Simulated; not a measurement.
**FeNi (Tetrataenite): how the settings move a single-point run**

Question: which choices in the input matter for FeNi (Tetrataenite)?

Method: reference: DFT, LDA, PAW with the program's default frozen-core files, scalar-relativistic.

**Experimental background.**

Tetrataenite is a ferromagnetic metal in which iron and nickel layers alternate along the tetragonal c axis (L1₀ order, P4/mmm), so each iron nucleus sits in a non-cubic environment and feels both a magnetic field and an electric field gradient. Conversion X-ray Mössbauer spectroscopy at room temperature, on a slab of the meteorite NWA 6259 with a composition near Fe₅₅Ni₄₅, gives the L1₀ component an average ⁵⁷Fe hyperfine field of 28.89 T in magnitude and a quadrupole splitting of 0.426 mm/s [1]. This splitting is about twice the roughly 0.2 mm/s usually quoted for tetrataenite; a different definition of the splitting could account for the factor, so the convention must be checked before comparison. The fitted isomer shift, 0.178 mm/s [1], has no stated reference material, is unusually large for a metallic Fe–Ni alloy and is a doubtful test of calculated electron densities. Thermal spin disorder lowers the field below its zero-kelvin value, and any excess iron within the ordered phase must occupy nickel sites, unlike in the ideal equiatomic crystal.

Low-field thermomagnetic measurement of the same meteorite puts the loss of ferromagnetism at 830 K on first heating [2]. Chemical order is stable only below roughly 600 K, and the sample disorders during heating [2]; the figure is therefore a kinetic one, not the equilibrium Curie temperature of a perfectly ordered crystal.

Sources

[1] "Accelerating Nature: Induced Atomic Order in Equiatomic FeNi" (2023, doi:10.1002/advs.202302696)
[2] "Discovery and implications of hidden atomic-scale structure in a metallic meteorite" (2021, arXiv:2107.07909)

The runs below aren't set against these values.

### Step 1. The system as given

The structure is tetragonal, space group P4/mmm (No. 123). The conventional cell has a = 2.533 Å, b = 2.533 Å, c = 3.582 Å, α = 90.00°, β = 90.00°, γ = 90.00°. Fe (site symmetry 4/mmm) is surrounded by 8 Ni at 2.53 Å and 4 Fe at 2.53 Å. Around Ni (site symmetry 4/mmm) lie 8 Fe at 2.53 Å and 4 Ni at 2.53 Å.

Coordinates:

```
CELL_PARAMETERS angstrom
0.00000 0.00000 3.58200
2.53300 0.00000 0.00000
0.00000 5.06600 0.00000
ATOMIC_POSITIONS crystal
Fe 0.00000 0.00000 0.00000
Fe 0.00000 0.00000 0.50000
Ni 0.50000 0.50000 0.25000
Ni 0.50000 0.50000 0.75000
```

### Step 2. The reference run

Input file input.yaml:

```yaml
crystal:
  lattice:
    - [0.0, 0.0, 3.582]
    - [2.533, 0.0, 0.0]
    - [0.0, 5.066, 0.0]
  atoms:
    - { symbol: Fe, position: [0.0, 0.0, 0.0], spin: 3.0 }
    - { symbol: Fe, position: [0.0, 0.0, 0.5], spin: 3.0 }
    - { symbol: Ni, position: [0.5, 0.5, 0.25], spin: 1.5 }
    - { symbol: Ni, position: [0.5, 0.5, 0.75], spin: -1.5 }
magnetization:
  spin_polarized: true
kpoints:
  mp_grid: { grid: [10, 14, 7] }
scf:
  occupations: { method: fermi_dirac, width: 0.08 }
  lower_state_search: "off"
hamiltonian:
  xc: lda
  pseudopotentials: { kind: paw }
output:
  forces: true
  stress: true
  eigenvalues: true
  populations: true
  write_density: true
  write_potential: true
  elf: true
  volumetric_format: npy
```

Run with:

```sh
> dft run input.yaml --threads 2 --pin off --max-ram 6144MiB --backend cpu --events-out ev --progress --plain --runs-dir out
```

The main lines of its log:

```text
[...]
Basis set: ecut = 420 eV, 895 PW (Γ)
[...]
Magnetic group: BNS 47.249 (UNI 347), of the structure as read, at distance tolerance 3.6e-5 Å
k-points: 192 of 980
[...]
SCF iter   1: F=—  HF=-20385.977242 eV  |F-HF|=—  |Δ(HF+E_count)|=         —  Δρ=1.24e-1 (↑1.24e-1 ↓8.86e-2)  dr2=4.46e0  dr2_m=3.75e0  M=6.003 μB ∫|m|=6.536 μB  β_m=0.30  ethr=3.10e-3  ⟨swp⟩=5.1  Hψ=57964  notcnv=0  defer=424
preconditioner: auto → Kerker (q_TF=auto, 2.912 Å⁻¹)  [metal: Δε(μ)=0.002 eV  Ē_g=9.766 eV  σ=0.080 eV  W_gap=0.01  n_scr=16 (ndim 8)  ℏωp=32.9 eV  f_vac=0.000  D(μ)=4.39/eV (n_scr^D=56)]
[...]
SCF iter   2: F=—  HF=-20386.220498 eV  |F-HF|=—  |Δ(HF+E_count)|=   2.43e-1  Δρ=1.08e-1 (↑3.24e-2 ↓1.08e-1)  dr2=4.19e0  dr2_m=1.49e0  M=5.384 μB ∫|m|=6.228 μB  β_m=0.30  ethr=3.10e-3  ⟨swp⟩=3.0  Hψ=30393  notcnv=0  defer=1241
[...]
SCF iter  23: F=—  HF=-20386.512482 eV  |F-HF|=—  |Δ(HF+E_count)|=   8.10e-8  Δρ=1.28e-5 (↑8.33e-6 ↓1.28e-5)  dr2=1.80e-7  dr2_m=6.19e-9  M=6.434 μB ∫|m|=6.827 μB  β_m=0.63  ethr=2.08e-9  ⟨swp⟩=1.0  Hψ=16822  notcnv=0  defer=1229
SCF iter  24: F=-20386.512482 eV  HF=-20386.512482 eV  |F-HF|=4.18e-9  |Δ(HF+E_count)|=   9.64e-9  Δρ=2.62e-6 (↑1.14e-6 ↓2.62e-6)  dr2=4.73e-9  dr2_m=3.74e-10  M=6.434 μB ∫|m|=6.827 μB  ethr=1.47e-10  ⟨swp⟩=11.7  Hψ=108345  notcnv=0
[...]
SCF converged after 24 iterations
Magnetization: 6.4337 μB (37.2169 up, 30.7831 down)
[...]
Free energy (F): -20386.512482 eV
[...]
E sigma→0 (E₀):  -20386.482052 eV
[...]
Fermi energy:    17.357089 eV
[...]
  P = ⅓ Tr σ = -19.4709 GPa (-194.709 kbar)
[...]
```

It took 88 s on 2 threads of Arm Neoverse N1, shared host; peak memory 0.76 GiB.

### Step 3. Variant: hubbard.sites [{species: Fe, l: d, u_eff: 1.0}], hubbard.double_counting fll

input.yaml: that of step 2 with these lines changed.

```diff
@@ -20,2 +20,3 @@
   pseudopotentials: { kind: paw }
+  hubbard: { sites: [{ species: Fe, l: d, u_eff: 1.0 }], double_counting: fll }
 output:
```

Run with:

```sh
> dft run input.yaml --threads 2 --pin off --max-ram 6144MiB --backend cpu --events-out ev --progress --plain --runs-dir out
```

The program printed, cut to the lines that bear on the results:

```text
Fe: projections on atomic orbitals take those of the free atom [Ne] 3s2 3p6 3d6 4s2, of charge +0.00 (hamiltonian.pseudopotentials.projection_atoms); the dataset's partial waves leave at most 1.1e-6 of an orbital's norm unspanned inside its sphere
Ni: projections on atomic orbitals take those of the free atom [Ne] 3s2 3p6 3d8 4s2, of charge +0.00 (hamiltonian.pseudopotentials.projection_atoms); the dataset's partial waves leave at most 1.6e-6 of an orbital's norm unspanned inside its sphere
[...]
Pseudopotentials: kind: paw
Pseudopotential: Fe, paw, valence charge 16, recommended cutoff 420 eV (normal)
Pseudopotential: Ni, paw, valence charge 18, recommended cutoff 420 eV (normal)
Functional definition: SPW92
[...]
Crystal: 4 atoms, lattice volume = 45.965 Å³
Basis set: ecut = 420 eV, 895 PW (Γ)
Bands: 47, of which v1, the nominal top of the filled ones, is band 34 counted from 1 (33 counted from 0)
Symmetry: 8 space group operations
Space group: Pmmm (ITA 47), of the structure as read, at distance tolerance 3.6e-5 Å
Magnetic group: BNS 47.249 (UNI 347), of the structure as read, at distance tolerance 3.6e-5 Å
k-points: 192 of 980
[...]
Starting moments: Σ|m| = 9 μB on 4 of 4 sites
[...]
SCF iter   1: F=—  HF=-20384.520086 eV  |F-HF|=—  |Δ(HF+E_count)|=         —  Δρ=1.26e-1 (↑1.26e-1 ↓1.01e-1)  dr2=5.24e0  dr2_m=4.20e0  M=6.512 μB ∫|m|=6.951 μB  β_m=0.30  ethr=3.10e-3  ⟨swp⟩=5.1  Hψ=57937  notcnv=0  defer=428
[...]
SCF iter  22: F=-20385.135669 eV  HF=-20385.135669 eV  |F-HF|=1.70e-9  |Δ(HF+E_count)|=   2.82e-8  Δρ=2.12e-6 (↑4.78e-7 ↓2.12e-6)  dr2=2.14e-9  dr2_m=3.36e-10  M=6.720 μB ∫|m|=7.175 μB  ethr=1.47e-10  ⟨swp⟩=11.4  Hψ=117466  notcnv=0
[...]
SCF converged after 22 iterations
Magnetization: 6.7202 μB (37.3601 up, 30.6399 down)
Absolute magnetization: 7.1769 μB (∫|ρ↑−ρ↓|, with the PAW one-centre terms)
Spin contamination: 0.1722 ħ² per cell (⟨S²⟩ above its minimum at these occupations)
Per-site moments (μB) at R_I (Å): [(2.758691547108363, 1.0448329015251077), (2.758691547108363, 1.0448329015251077), (0.6578943283469898, 1.0448329015251077), (0.6578941513239183, 1.0448329015251077)]
Free energy (F): -20385.135669 eV
[...]
E sigma→0 (E₀):  -20385.106042 eV
Entropy (-TS):   -0.059256 eV (-14.814 meV/atom)
Fermi energy:    17.398797 eV
[...]
--- Forces (eV/Å), atoms counted from 1 ---
  atom   1  Fe     0.00000000     0.00001667     0.00000000
  atom   2  Fe    -0.00000000    -0.00001667    -0.00000000
  atom   3  Ni     0.00000000     0.00000000    -0.00000000
  atom   4  Ni     0.00000000     0.00000000    -0.00000000
[...]
--- Stress (GPa, compression-positive) ---
      -17.340514       0.000000      -0.000000
        0.000000     -17.340513      -0.000000
       -0.000000      -0.000000     -16.865870
  P = ⅓ Tr σ = -17.1823 GPa (-171.823 kbar)
--- Band table (eV; the first three rows and the last of 384) ---
[...]
Occupation matrices written to <dir>
--- Löwdin populations: 4 sites ---
  site symbol       q [e]    m [muB]
     0     Fe     15.7595     2.8102
     1     Fe     15.7595     2.8102
     2     Ni     17.7991     0.6525
     3     Ni     17.7991     0.6525
  spilling = 0.012982 (of n_electrons = 68.000000)
```

It took 93 s on 2 threads of Arm Neoverse N1, shared host; peak memory 0.99 GiB.

Changing the Hubbard U moves the energy by +344.2 meV/atom, and the pressure goes from -19.5 to -17.2 GPa and the absolute moment goes from 6.83 to 7.18 μB. The U term adds an energy of its own, so the shift says nothing about which run is better. U shifts the shell's levels, filled ones down and empty ones up and enlarges the moments. Cost: 22 SCF cycles against 24.

### Step 4. Side by side

| run | ending | energy change | pressure (GPa) | abs. moment (μB) | force (eV/Å) | cycles | time |
| --- | --- | --- | --- | --- | --- | --- | --- |
| reference | converged | 0 | -19.5 | 6.83 | 0.00 | 24 | 88 s |
| 1: hubbard.sites [{species: Fe, l: d, u_eff: 1.0}], hubbard.double_counting fll | converged | +344.2 meV/atom (U changed: no physical gain or loss) | -17.2 | 7.18 | 0.00 | 22 | 93 s |

Residual by cycle in the longest SCF loop of each run; runs are numbered as in the table. The quantity is the density residual dr2, in eV.

| cycle | reference | run 1 |
| --- | --- | --- |
| 1 | 4.46 | 5.24 |
| 3 | 1.55 | 1.37 |
| 5 | 0.121 | 0.0815 |
| 7 | 0.0351 | 0.037 |
| 9 | 0.00784 | 0.00849 |
| 11 | 0.0025 | 0.00255 |
| 14 | 8.5e-4 | 1.7e-4 |
| 16 | 1.2e-4 | 3.8e-4 |
| 18 | 3.0e-4 | 6.4e-5 |
| 20 | 6.5e-5 | 2.4e-6 |
| 22 | 1.4e-6 | 2.1e-9 |
| 24 | 4.7e-9 | - |

What this shows: Changing the Hubbard U moves the energy by +344.2 meV/atom, and the pressure goes from -19.5 to -17.2 GPa and the absolute moment goes from 6.83 to 7.18 μB. The U term adds an energy of its own, so the shift says nothing about which run is better. U shifts the shell's levels, filled ones down and empty ones up and enlarges the moments. Cost: 22 SCF cycles against 24. A changed U is a change of model: its shifts are not errors of convergence. The structure is not at rest: the sound run finds -19 GPa, so these are no properties of the relaxed crystal. 
